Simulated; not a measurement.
# CSO (R3m): equation of state

How stiff is CSO in PBE, and what volume does it want? The cell is scaled to several volumes.

All numbers are computed with an electronic-structure code; they aren't measurements. Logs are shortened: lines on timing, memory, paths and dates and some standing lists are left out, and cuts for length are marked.

## 1. Starting point

It takes space group R3m (No. 160, trigonal). Conventional cell: a = 6.588 Å, b = 6.588 Å, c = 6.071 Å, α = 90.00°, β = 90.00°, γ = 120.00°. S (site symmetry 3m) has 1 C at 1.56 Å as nearest neighbours. O (site symmetry 3m) is surrounded by 1 C at 1.18 Å. Around C (site symmetry 3m) lie 1 O at 1.18 Å.

The cell comes from a database or a generator and needn't be the stable form of this composition.

## 2. Single point, PBE, 23.83 Å³/atom (volume scaled by 0.94)

Input file input.yaml:

```yaml
crystal:
  lattice:
    - [3.2267458917, 1.8629626092, 1.9822116695]
    - [-3.2267458917, 1.8629626092, 1.9822116695]
    - [0.0, -3.7259252184, 1.9822116695]
  atoms:
    - { symbol: S, position: [0.541004, 0.541004, 0.541004] }
    - { symbol: O, position: [0.991493, 0.991493, 0.991493] }
    - { symbol: C, position: [0.797703, 0.797703, 0.797703] }
hamiltonian:
  xc: pbe
  pseudopotentials: { kind: paw }
kpoints:
  mp_grid: { grid: [7, 7, 7] }
scf:
  occupations: { method: fermi_dirac, width: 0.05 }
output:
  forces: true
  stress: true
  eigenvalues: true
```

Potentials or basis: built-in PAW.

Started as:

```sh
> dft run input.yaml --threads 2 --pin off --max-ram 5120MiB --backend cpu --events-out ev --progress --plain --runs-dir out
```

Output:

```text
Warning: RAYON_NUM_THREADS=2 ignored (pool sized by the plan → 2); use --threads N
Engine: dft, x86_64-unknown-linux-gnu
Pseudopotentials: kind: paw
Pseudopotential: S, paw, valence charge 6, recommended cutoff 420 eV (normal), S.paw
Pseudopotential: O, paw, valence charge 6, recommended cutoff 420 eV (normal), O.paw
Pseudopotential: C, paw, valence charge 4, recommended cutoff 420 eV (normal), C.paw
Functional definition: PBE
  parameter kappa = 0.804
  parameter beta = 0.06672455060314922
  exchange = pbe_x(kappa = kappa, mu = beta*pi^2/3)
  correlation = pbe_c(beta = beta)
Crystal: 3 atoms, lattice volume = 71.494 Å³
Basis set: ecut = 420 eV, 1375 PW (Γ), exchange–correlation on 60×60×60 points (8 copies of the dense FFT grid, shifted against one another)
Bands: 12, of which v1, the nominal top of the filled ones, is band 8 counted from 1 (7 counted from 0)
Symmetry: 6 space group operations
Space group: R3m (ITA 160), of the structure as read, at distance tolerance 4.2e-5 Å
k-points: 44 of 343 (time reversal used)
Non-local potential: S, projectors of the file, l = 0: 2, l = 1: 2, l = 2: 2
Non-local potential: O, projectors of the file, l = 0: 2, l = 1: 2, l = 2: 1
Non-local potential: C, projectors of the file, l = 0: 2, l = 1: 2, l = 2: 1
PAW form: soft (Blöchl's): semilocal exchange-correlation on the pseudo side does not see the compensation charge
PAW one-centre angular grid: S, 110 points (default); XC on 64 Gauss nodes
PAW one-centre angular grid: O, 110 points (default); XC on 64 Gauss nodes
PAW one-centre angular grid: C, 110 points (default); XC on 64 Gauss nodes
Initial density: superposition of atomic densities (neutral atoms: chi_scale 0, normalization atom), corrected by the library's trained network
Initial wavefunctions: pseudopotential atomic-orbital guess
Functional: x = pbe(κ = 0.804, μ = 0.2195149727645171), c = pbe(β = 0.06672455060314922)
SCF iter   1: F=—  HF=-1719.511416 eV  |F-HF|=—  |Δ(HF+E_count)|=         —  Δρ=4.56e-3  dr2=2.71e-2  ethr=1.77e-3  ⟨swp⟩=5.9  Hψ=3705  notcnv=0
preconditioner: auto → none  [insulator: Δε(μ)=5.109 eV  Ē_g=11.663 eV  σ=0.050 eV  W_gap=1.00  n_scr=12 (ndim 8)  ℏωp=16.4 eV  f_vac=0.181  D(μ)=0.00/eV (n_scr^D=0)  ε∞_Penn≈3.0]
SCF iter   2: F=—  HF=-1719.509045 eV  |F-HF|=—  |Δ(HF+E_count)|=   2.37e-3  Δρ=3.86e-3  dr2=1.91e-2  ethr=1.69e-4  ⟨swp⟩=3.2  Hψ=1351  notcnv=0
SCF iter   3: F=—  HF=-1719.504653 eV  |F-HF|=—  |Δ(HF+E_count)|=   4.39e-3  Δρ=9.49e-4  dr2=3.86e-4  ethr=1.19e-4  ⟨swp⟩=2.8  Hψ=937  notcnv=0
SCF iter   4: F=—  HF=-1719.505290 eV  |F-HF|=—  |Δ(HF+E_count)|=   6.37e-4  Δρ=4.84e-4  dr2=1.59e-4  ethr=2.41e-6  ⟨swp⟩=2.9  Hψ=981  notcnv=0
SCF iter   5: F=—  HF=-1719.505462 eV  |F-HF|=—  |Δ(HF+E_count)|=   1.71e-4  Δρ=1.47e-4  dr2=1.57e-5  ethr=9.91e-7  ⟨swp⟩=2.2  Hψ=830  notcnv=0
SCF iter   6: F=—  HF=-1719.505495 eV  |F-HF|=—  |Δ(HF+E_count)|=   3.30e-5  Δρ=4.17e-5  dr2=7.95e-7  ethr=9.82e-8  ⟨swp⟩=2.0  Hψ=862  notcnv=0
SCF iter   7: F=—  HF=-1719.505496 eV  |F-HF|=—  |Δ(HF+E_count)|=   9.08e-7  Δρ=1.21e-5  dr2=1.57e-7  ethr=6.25e-10  ⟨swp⟩=7.4  Hψ=2973  notcnv=0
SCF iter   8: F=-1719.505496 eV  HF=-1719.505496 eV  |F-HF|=2.13e-8  |Δ(HF+E_count)|=   2.98e-8  Δρ=4.99e-6  dr2=2.59e-8  ethr=6.25e-10  ⟨swp⟩=4.8  Hψ=1752  notcnv=0
SCF 1 converged in 8 iterations: F = -1719.505496 eV  dr2 = 2.59e-8
SCF converged after 8 iterations
Free energy (F): -1719.505496 eV
Harris-Foulkes:  -1719.505496 eV  (|F-HF|=2.13e-8)
Internal energy: -1719.505496 eV  (E = F + TS)
E sigma→0 (E₀):  -1719.505496 eV
Fermi energy:    1.147113 eV
--- Per-component energies (eV) ---
  E_band       = -132.443395
  E_kinetic    = 367.971918
  E_local      = -1029.516686  (includes V_loc(G=0)·N_el)
  E_nonlocal   = 106.280111
  E_hartree    = 353.415498
  E_xc         = -215.448628
  E_vxc        = -236.066959  (∫ρ·V_xc dr)
  E_paw        = -858.137786  (= ΣΔE_a)
  E_vpaw       = -47.942125  (= ΣTr[D̂ρ^β])
  E_aug_tail   = 0.002457  (compensation charges beyond the density's cutoff)
  E_ewald      = -444.072379
  E_smearing   = -0.000000  (= −TS)
  E_closure    = 0.000000  (closes the sum)
  Σ components = -1719.505496   (vs F -1719.505496, Δ=0.00e0)
--- Forces (eV/Å), atoms counted from 1 ---
  atom   1  S     -0.00000000     0.00000000    -2.12859125
  atom   2  O      0.00000000    -0.00000000     1.86766161
  atom   3  C      0.00000000     0.00000000     0.26109410
  max |Σ_I F_I| component: 1.64e-4 eV/Å
--- Stress (GPa, compression-positive) ---
        0.477015      -0.000000       0.000000
       -0.000000       0.477015      -0.000000
        0.000000      -0.000000      12.589206
  P = ⅓ Tr σ = 4.5144 GPa (45.144 kbar)
--- Band table (eV; the first three rows and the last of 44) ---
  k-point 0: bands = ["-22.8053", "-14.9885", "-7.8208", "-5.7062", "-5.7062", "-5.4205", "-1.5501", "-1.5501", "3.7348", "3.7348", "4.4355", "7.5203"]
  k-point 1: bands = ["-22.8034", "-14.9863", "-7.7583", "-5.7800", "-5.7091", "-5.4966", "-1.6149", "-1.5221", "3.7607", "3.7981", "4.8132", "7.4997"]
  k-point 2: bands = ["-22.7991", "-14.9815", "-7.5934", "-5.9905", "-5.7153", "-5.6404", "-1.7531", "-1.4581", "3.8189", "4.0486", "5.6666", "7.4614"]
  k-point 43: bands = ["-22.7820", "-14.9018", "-7.4913", "-6.0701", "-6.0548", "-5.9009", "-1.9177", "-1.8780", "4.4857", "4.5271", "6.5141", "8.2056"]
```

Wall time 1.1 s (2 threads of AMD EPYC 9R45 (Zen 5), shared host); peak memory 0.41 GiB.

What came out:

```
Free energy            : -1719.5055 eV
Pressure               : 4.5 GPa
Largest force          : 2.129 eV/Å
Band gap on the k mesh : 5.07 eV, indirect (least direct gap 5.22 eV)
```

Caveat: odd divisions of the mesh miss points on the zone boundary, where band edges often lie, so the gap on the mesh can be too wide; forces of over 1 eV/Å show positions far from the minimum, so gaps and moduli don't describe the material at rest.

## 3. Single point, PBE, 24.34 Å³/atom (volume scaled by 0.96)

Edit input.yaml of step 2 so:

```diff
@@ -2,5 +2,5 @@
   lattice:
-    - [3.2267458917, 1.8629626092, 1.9822116695]
-    - [-3.2267458917, 1.8629626092, 1.9822116695]
-    - [0.0, -3.7259252184, 1.9822116695]
+    - [3.2494702031, 1.8760824964, 1.9961713666]
+    - [-3.2494702031, 1.8760824964, 1.9961713666]
+    - [0.0, -3.7521649929, 1.9961713666]
   atoms:
@@ -20 +20,5 @@
   eigenvalues: true
+  write_density: true
+  write_potential: true
+  elf: true
+  volumetric_format: npy
```

Potentials or basis: built-in PAW.

Started as:

```sh
> dft run input.yaml --threads 2 --pin off --max-ram 5120MiB --backend cpu --events-out ev --progress --plain --runs-dir out
```

Run time: 1.4 s. Hardware: 2 threads of AMD EPYC 9R45 (Zen 5), shared host; peak memory 0.43 GiB.

It converged, with:

```
Free energy            : -1719.5405 eV
Pressure               : 2.9 GPa
Largest force          : 1.480 eV/Å
Band gap on the k mesh : 5.02 eV, indirect (least direct gap 5.16 eV)
```

Caveat: odd divisions of the mesh miss points on the zone boundary, where band edges often lie, so the gap on the mesh can be too wide; forces of over 1 eV/Å show positions far from the minimum, so gaps and moduli don't describe the material at rest.

## 4. Single point, PBE, 24.85 Å³/atom (volume scaled by 0.98)

Edit input.yaml of step 3 so:

```diff
@@ -2,5 +2,5 @@
   lattice:
-    - [3.2494702031, 1.8760824964, 1.9961713666]
-    - [-3.2494702031, 1.8760824964, 1.9961713666]
-    - [0.0, -3.7521649929, 1.9961713666]
+    - [3.2718810506, 1.8890214053, 2.0099385007]
+    - [-3.2718810506, 1.8890214053, 2.0099385007]
+    - [0.0, -3.7780428106, 2.0099385007]
   atoms:
@@ -20,5 +20 @@
   eigenvalues: true
-  write_density: true
-  write_potential: true
-  elf: true
-  volumetric_format: npy
```

Started as:

```sh
> dft run input.yaml --threads 2 --pin off --max-ram 5120MiB --backend cpu --events-out ev --progress --plain --runs-dir out
```

Wall time 1 s (2 threads of AMD EPYC 9R45 (Zen 5), shared host); peak memory 0.42 GiB.

Results (log left out):

- Free energy: -1719.5609 eV
- Pressure: 1.4 GPa
- Largest force: 0.876 eV/Å
- Band gap on the k mesh: 4.97 eV, indirect (least direct gap 5.11 eV)

Caveat: odd divisions of the mesh miss points on the zone boundary, where band edges often lie, so the gap on the mesh can be too wide.

## 5. Single point, PBE, 25.35 Å³/atom

Edit input.yaml of step 4 so:

```diff
@@ -2,5 +2,5 @@
   lattice:
-    - [3.2718810506, 1.8890214053, 2.0099385007]
-    - [-3.2718810506, 1.8890214053, 2.0099385007]
-    - [0.0, -3.7780428106, 2.0099385007]
+    - [3.2939890256, 1.9017854506, 2.0235195782]
+    - [-3.2939890256, 1.9017854506, 2.0235195782]
+    - [0.0, -3.8035709013, 2.0235195782]
   atoms:
```

Started as:

```sh
> dft run input.yaml --threads 2 --pin off --max-ram 5120MiB --backend cpu --events-out ev --progress --plain --runs-dir out
```

Run time: 1.1 s. Hardware: 2 threads of AMD EPYC 9R45 (Zen 5), shared host; peak memory 0.42 GiB.

Results (log left out):

```yaml
Free_energy: -1719.5679 eV
Pressure: 0.1 GPa
Largest_force: 0.956 eV/Å
Band_gap_on_the_k_mesh: 4.92 eV, indirect (least direct gap 5.05 eV)
```

Caveat: odd divisions of the mesh miss points on the zone boundary, where band edges often lie, so the gap on the mesh can be too wide.

## 6. Single point, PBE, 25.86 Å³/atom (volume scaled by 1.02)

Edit input.yaml of step 5 so:

```diff
@@ -2,5 +2,5 @@
   lattice:
-    - [3.2939890256, 1.9017854506, 2.0235195782]
-    - [-3.2939890256, 1.9017854506, 2.0235195782]
-    - [0.0, -3.8035709013, 2.0235195782]
+    - [3.3158041582, 1.9143804233, 2.0369207607]
+    - [-3.3158041582, 1.9143804233, 2.0369207607]
+    - [0.0, -3.8287608467, 2.0369207607]
   atoms:
```

Potentials or basis: built-in PAW.

Started as:

```sh
> dft run input.yaml --threads 2 --pin off --max-ram 5120MiB --backend cpu --events-out ev --progress --plain --runs-dir out
```

Run time: 1.1 s. Hardware: 2 threads of AMD EPYC 9R45 (Zen 5), shared host; peak memory 0.42 GiB.

It converged, with:

```yaml
Free_energy: -1719.5630 eV
Pressure: -1.1 GPa
Largest_force: 1.373 eV/Å
Band_gap_on_the_k_mesh: 4.87 eV, indirect (least direct gap 5.00 eV)
```

Caveat: odd divisions of the mesh miss points on the zone boundary, where band edges often lie, so the gap on the mesh can be too wide; forces of over 1 eV/Å show positions far from the minimum, so gaps and moduli don't describe the material at rest.

## 7. Single point, PBE, 26.37 Å³/atom (volume scaled by 1.04)

Edit input.yaml of step 6 so:

```diff
@@ -2,5 +2,5 @@
   lattice:
-    - [3.3158041582, 1.9143804233, 2.0369207607]
-    - [-3.3158041582, 1.9143804233, 2.0369207607]
-    - [0.0, -3.8287608467, 2.0369207607]
+    - [3.3373359574, 1.9268118133, 2.0501478895]
+    - [-3.3373359574, 1.9268118133, 2.0501478895]
+    - [0.0, -3.8536236267, 2.0501478895]
   atoms:
```

Started as:

```sh
> dft run input.yaml --threads 2 --pin off --max-ram 5120MiB --backend cpu --events-out ev --progress --plain --runs-dir out
```

It took 1.1 s on 2 threads of AMD EPYC 9R45 (Zen 5), shared host; peak memory 0.42 GiB.

It converged, with:

- Free energy: -1719.5470 eV
- Pressure: -2.2 GPa
- Largest force: 2.057 eV/Å
- Band gap on the k mesh: 4.82 eV, indirect (least direct gap 4.94 eV)

Caveat: odd divisions of the mesh miss points on the zone boundary, where band edges often lie, so the gap on the mesh can be too wide; forces of over 1 eV/Å show positions far from the minimum, so gaps and moduli don't describe the material at rest.

## 8. Single point, PBE, 26.87 Å³/atom (volume scaled by 1.06)

Edit input.yaml of step 7 so:

```diff
@@ -2,5 +2,5 @@
   lattice:
-    - [3.3373359574, 1.9268118133, 2.0501478895]
-    - [-3.3373359574, 1.9268118133, 2.0501478895]
-    - [0.0, -3.8536236267, 2.0501478895]
+    - [3.3585934474, 1.9390848309, 2.0632065084]
+    - [-3.3585934474, 1.9390848309, 2.0632065084]
+    - [0.0, -3.878169662, 2.0632065084]
   atoms:
```

Started as:

```sh
> dft run input.yaml --threads 2 --pin off --max-ram 5120MiB --backend cpu --events-out ev --progress --plain --runs-dir out
```

Run time: 1.1 s. Hardware: 2 threads of AMD EPYC 9R45 (Zen 5), shared host; peak memory 0.42 GiB.

Results (log left out):

```
Free energy            : -1719.5212 eV
Pressure               : -3.2 GPa
Largest force          : 2.696 eV/Å
Band gap on the k mesh : 4.77 eV, indirect (least direct gap 4.88 eV)
```

Caveat: odd divisions of the mesh miss points on the zone boundary, where band edges often lie, so the gap on the mesh can be too wide; forces of over 1 eV/Å show positions far from the minimum, so gaps and moduli don't describe the material at rest.

## 9. Equation of state, PBE

Potentials or basis: built-in PAW.

This step only gathers the single runs of the series.

What came out:

- Equilibrium volume: 25.39 Å³/atom
- Bulk modulus at fixed shape and positions: 63 GPa
- Pressure derivative of the bulk modulus: 3.8

Energy against volume, from the lowest point:
```
volume (Å³/atom)  energy (meV/atom)
          23.831              20.81
          24.338               9.16
          24.845               2.35
          25.353               0.00
          25.860               1.63
          26.367               6.96
          26.874              15.58
```

Caveat: the cell was scaled at fixed shape and fractional positions, which overstates the stiffness of a crystal with free parameters, most of all of layers and chains.
